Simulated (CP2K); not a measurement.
# SiO2 in CP2K: the effect of functional

SiO2:

```xyz
6
Lattice="5.0634 0.0000 0.0000 0.2153 5.0588 0.0000 -2.6393 -2.5294 3.5034" Properties=species:S:1:pos:R:3 pbc="T T T"
Si    2.5317    0.0000    1.7517
Si    0.0000    0.0000    0.0000
O     2.7125   -1.5095    2.2885
O     3.5629    0.2448    0.5368
O     2.8201    1.0199    2.9666
O     1.0312    0.2448    1.2149
```

The cell comes from a database or a generator and needn't be the stable form of this composition.

Alike in all runs:

```yaml
Program: CP2K 2026.2
Task: single point
Potentials_or_basis: POTENTIAL_UZH Si GTH-PBE-q4, O GTH-PBE-q6; DZVP-MOLOPT-PBE-GTH basis
Density_cutoff: 11565 eV
k_mesh: 8 × 8 × 8
Occupations: fermi-dirac, width 0.05 eV
Spin: no spin polarisation
```

**Question.** One run gave: gap on the mesh 7.17 eV; pressure 0.8 GPa; largest force 0.18 eV/Å. Which functional did it use?
A. RPBE
B. SCAN
C. PBE
D. BLYP
E. HLE16

**Answer.** B.

```tsv
functional	gap on the mesh (eV)	pressure (GPa)	largest force (eV/Å)
PBE	6.66	4.5	0.31
LDA	6.44	3.6	0.33
PBEsol	6.59	4.1	0.32
BLYP	6.73	5.3	0.35
HLE16	7.92	-18.7	1.50
RPBE	6.79	5.3	0.32
SCAN	7.17	0.8	0.18
```

Caveats: the basis of atomic orbitals isn't converged, which shifts pressures, moduli and gaps; the potentials were made for another functional, which shifts forces and pressure (some runs); the potentials were made for a functional far from this one (some runs).

A k mesh can miss the band edges.

Wall-clock times with 6 atoms in the input: LDA single point, 23 s; BLYP single point, 24 s; PBE single point, 24 s; PBEsol single point, 27 s; RPBE single point, 27 s; HLE16 single point, 28 s; SCAN single point, 49 s. They ran on 2 MPI ranks of Arm Neoverse V2. Launch command: `OMP_NUM_THREADS=1 mpirun -n 2 cp2k.psmp -i sio2_scf.inp -o sio2_scf.out`. This isn't a like-for-like benchmark. The hosts were shared with other jobs.
